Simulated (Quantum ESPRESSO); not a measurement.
# Cu2O (Cuprite) (Pn-3m) in Quantum ESPRESSO: further runs, part 2 of 2

Quantum ESPRESSO 7.5. The steps go on from the part before.

## (4) Single point, PBE, 12.37 Å³/atom

pw.in

```
&CONTROL
  calculation = 'scf'
  prefix = 'pwscf'
  outdir = './tmp'
  pseudo_dir = './pseudo'
  tprnfor = .true.
  tstress = .true.
  disk_io = 'nowf'
/
&SYSTEM
  ibrav = 0
  nat = 6
  ntyp = 2
  ecutwfc = 55
  ecutrho = 440
  nbnd = 38
  occupations = 'smearing'
  smearing = 'fd'
  degauss = 0.00367493
/
&ELECTRONS
  conv_thr = 1.2d-09
  electron_maxstep = 120
  mixing_beta = 0.5
/
ATOMIC_SPECIES
Cu    63.5460 Cu.paw.z_11.ld1.psl.v1.0.0-low.upf
O     15.9990 O.pbe-n-kjpaw_psl.0.1.UPF
CELL_PARAMETERS angstrom
   4.2024253747    0.0000000000    0.0000000000
   0.0000000000    4.2024253747    0.0000000000
   0.0000000000    0.0000000000    4.2024253747
ATOMIC_POSITIONS crystal
Cu     0.7500000000    0.2500000000    0.7500000000
Cu     0.7500000000    0.7500000000    0.2500000000
Cu     0.2500000000    0.7500000000    0.7500000000
Cu     0.2500000000    0.2500000000    0.2500000000
O      0.5000000000    0.5000000000    0.5000000000
O      0.0000000000    0.0000000000    0.0000000000
K_POINTS automatic
6 6 6 0 0 0
```

Run with:

```
$ OMP_NUM_THREADS=1 mpirun -n 2 pw.x -nk 2 -in pw.in > pw.out
```

Hardware: 2 MPI ranks of Arm Neoverse V1, shared host.

The run converged. Its results:

* Free energy: -12729.4259 eV
* Pressure: 8.8 GPa
* Band gap on the k mesh: 0.63 eV, direct

## (5) Single point, PBE, 12.63 Å³/atom

Changes to pw.in since step 4:

```diff
@@ -29,5 +29,5 @@
 CELL_PARAMETERS angstrom
-   4.2024253747    0.0000000000    0.0000000000
-   0.0000000000    4.2024253747    0.0000000000
-   0.0000000000    0.0000000000    4.2024253747
+   4.2314085345    0.0000000000    0.0000000000
+   0.0000000000    4.2314085345    0.0000000000
+   0.0000000000    0.0000000000    4.2314085345
 ATOMIC_POSITIONS crystal
```

Run with:

```
$ OMP_NUM_THREADS=1 mpirun -n 2 pw.x -nk 2 -in pw.in > pw.out
```

It converged, with:

| Property | Result |
| --- | --- |
| Free energy | -12729.5000 eV |
| Pressure | 5.8 GPa |
| Band gap on the k mesh | 0.58 eV, direct |

## (6) Single point, PBE, 12.88 Å³/atom

Changes to pw.in since step 5:

```diff
@@ -29,5 +29,5 @@
 CELL_PARAMETERS angstrom
-   4.2314085345    0.0000000000    0.0000000000
-   0.0000000000    4.2314085345    0.0000000000
-   0.0000000000    0.0000000000    4.2314085345
+   4.2600000000    0.0000000000    0.0000000000
+   0.0000000000    4.2600000000    0.0000000000
+   0.0000000000    0.0000000000    4.2600000000
 ATOMIC_POSITIONS crystal
```

Potentials or basis: SSSP 1.3 efficiency PBE.

Run with:

```
$ OMP_NUM_THREADS=1 mpirun -n 2 pw.x -nk 2 -in pw.in > pw.out
```

The run converged. Its results:

```
Free energy            : -12729.5464 eV
Pressure               : 3.0 GPa
Band gap on the k mesh : 0.54 eV, direct
```

## (7) Single point, PBE, 13.14 Å³/atom

Changes to pw.in since step 6:

```diff
@@ -29,5 +29,5 @@
 CELL_PARAMETERS angstrom
-   4.2600000000    0.0000000000    0.0000000000
-   0.0000000000    4.2600000000    0.0000000000
-   0.0000000000    0.0000000000    4.2600000000
+   4.2882127427    0.0000000000    0.0000000000
+   0.0000000000    4.2882127427    0.0000000000
+   0.0000000000    0.0000000000    4.2882127427
 ATOMIC_POSITIONS crystal
```

Run with:

```
$ OMP_NUM_THREADS=1 mpirun -n 2 pw.x -nk 2 -in pw.in > pw.out
```

Results (log left out):

* Free energy: -12729.5679 eV
* Pressure: 0.6 GPa
* Band gap on the k mesh: 0.49 eV, direct

## (8) Single point, PBE, 13.40 Å³/atom

Changes to pw.in since step 7:

```diff
@@ -29,5 +29,5 @@
 CELL_PARAMETERS angstrom
-   4.2882127427    0.0000000000    0.0000000000
-   0.0000000000    4.2882127427    0.0000000000
-   0.0000000000    0.0000000000    4.2882127427
+   4.3160590603    0.0000000000    0.0000000000
+   0.0000000000    4.3160590603    0.0000000000
+   0.0000000000    0.0000000000    4.3160590603
 ATOMIC_POSITIONS crystal
```

Run with:

```
$ OMP_NUM_THREADS=1 mpirun -n 2 pw.x -nk 2 -in pw.in > pw.out
```

It converged, with:

| Item | Value |
| --- | --- |
| Free energy | -12729.5670 eV |
| Pressure | -1.6 GPa |
| Band gap on the k mesh | 0.45 eV, direct |

## (9) Single point, PBE, 13.66 Å³/atom

Changes to pw.in since step 8:

```diff
@@ -29,5 +29,5 @@
 CELL_PARAMETERS angstrom
-   4.3160590603    0.0000000000    0.0000000000
-   0.0000000000    4.3160590603    0.0000000000
-   0.0000000000    0.0000000000    4.3160590603
+   4.3435506235    0.0000000000    0.0000000000
+   0.0000000000    4.3435506235    0.0000000000
+   0.0000000000    0.0000000000    4.3435506235
 ATOMIC_POSITIONS crystal
```

Potentials or basis: SSSP 1.3 efficiency PBE.

Run with:

```
$ OMP_NUM_THREADS=1 mpirun -n 2 pw.x -nk 2 -in pw.in > pw.out
```

Results (log left out):

| Property | Result |
| --- | --- |
| Free energy | -12729.5464 eV |
| Pressure | -3.5 GPa |
| Band gap on the k mesh | 0.41 eV, direct |

## (10) Equation of state, PBE

Potentials or basis: SSSP 1.3 efficiency PBE.

This step only gathers the single runs of the series.

Results:

```
Equilibrium volume                      : 13.26 Å³/atom
Bulk modulus                            : 112 GPa
Pressure derivative of the bulk modulus : 4.8
```

Energy against volume, from the lowest point:
```csv
volume (Å³/atom),energy (meV/atom)
12.112,41.25
12.369,23.66
12.627,11.31
12.885,3.58
13.142,0.00
13.400,0.14
13.658,3.57
```

Caveat: the run has no spin polarisation.

## (11) How close it comes

Step 2. Measured gap of Cu2O: 2.17 eV (direct; quoted in “Importance of surface oxygen vacancies for ultrafast hot carrier relaxation and transport in Cu2O”, 2021, arxiv:2103.03167). This calculation gives 0.48 eV (-1.69 eV). So large a miss can be the level of theory's own, or it may mean another phase, state or a wrong row. The value is that of PBE, without temperature or zero-point motion. Semilocal functionals fall short of measured gaps as a rule.

Step 10. Against the measured bulk modulus of Cu2O, 112 GPa (quoted in “Phonons, Nature of Bonding and Their Relation to Anomalous Thermal Expansion Behavior of M2O (M=Au, Ag, Cu)”, 2013, arxiv:1311.4701), the calculated 112 GPa is off by +0.3 %. The fit is for a static lattice scaled at fixed shape and fixed fractional positions.
